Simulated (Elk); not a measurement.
VN: Fourier components of the all-electron density

```yaml
crystal:
  lattice:
    - [0.00000, 2.06400, 2.06400]
    - [2.06400, 0.00000, 2.06400]
    - [2.06400, 2.06400, 0.00000]
  atoms:
    - { symbol: V, position: [0.00000, 0.00000, 0.00000] }
    - { symbol: N, position: [0.50000, 0.50000, 0.50000] }
```

Atom numbers follow the list: V1, N2.

The geometry is COD entry 9008765, unchecked; take it as a test cell.

Method: DFT, PBE, all-electron APW+lo, Dirac cores, scalar-relativistic bands (Elk 11.2.3 with local patches).

Sampling and basis: a Γ-centred 12×12×12 k mesh, Fermi–Dirac smearing of 0.0272 eV, R·Kmax = 8 on the mean sphere radius, lmax = 10, spin-polarised from start moments V1 up (the moments died away, and the run ended non-magnetic); no run of a second program bears this one out, and levels, gaps and moments can depend on Elk's basis and start.

|F| is in electrons for the cell listed above (2 atoms), for atoms at rest (no thermal factor, no anomalous dispersion); h k l refer to that cell's reciprocal vectors, one member of each set of equal d and |F|.

| h k l | count | d (Å) | sin θ/λ (1/Å) | F modulus (e) |
| --- | --- | --- | --- | --- |
| 1 0 0 | 8 | 2.3833 | 0.210 | 11.93 |
| 0 1 1 | 6 | 2.0640 | 0.242 | 19.67 |
| 1 -1 0 | 12 | 1.4595 | 0.343 | 15.66 |
| 1 -1 1 | 24 | 1.2446 | 0.402 | 9.13 |
| 0 0 2 | 8 | 1.1917 | 0.420 | ? |
| 2 2 0 | 6 | 1.0320 | 0.484 | 11.89 |
| 2 -1 0 | 24 | 0.9470 | 0.528 | 7.44 |
| 1 2 -1 | 24 | 0.9230 | 0.542 | 10.90 |
| 3 1 0 | 24 | 0.8426 | 0.593 | 10.19 |
| 1 -2 -2 | 24 | 0.7944 | 0.629 | 6.40 |
| 3 3 3 | 8 | 0.7944 | 0.629 | 6.49 |
| 2 0 -2 | 12 | 0.7297 | 0.685 | 9.21 |
| 1 -2 2 | 48 | 0.6978 | 0.717 | ? |
| 1 1 4 | 24 | 0.6880 | 0.727 | 8.88 |
| 0 3 3 | 6 | 0.6880 | 0.727 | 8.80 |
| 3 2 -1 | 24 | 0.6527 | 0.766 | 8.53 |
| 4 3 4 | 24 | 0.6295 | 0.794 | 5.49 |
| 2 -2 -2 | 24 | 0.6223 | 0.803 | 8.30 |
| 0 0 4 | 8 | 0.5958 | 0.839 | ? |
| 0 3 4 | 24 | 0.5780 | 0.865 | 5.14 |
| 5 3 3 | 24 | 0.5780 | 0.865 | 5.20 |

(1) Fill in the row 1 -2 2.

(2) Fill in the row 0 0 2.

(3) Fill in the row 0 0 4.

(4) What is F(000)?

Results:

(1) |F| = 5.86 e.

(2) |F| = 13.40 e.

(3) |F| = 8.13 e.

(4) The number of electrons in the cell, 30.

Run time: the Elk run behind this (2 atoms in its input) took 7.7 min (wall time) on one thread (processor not recorded).
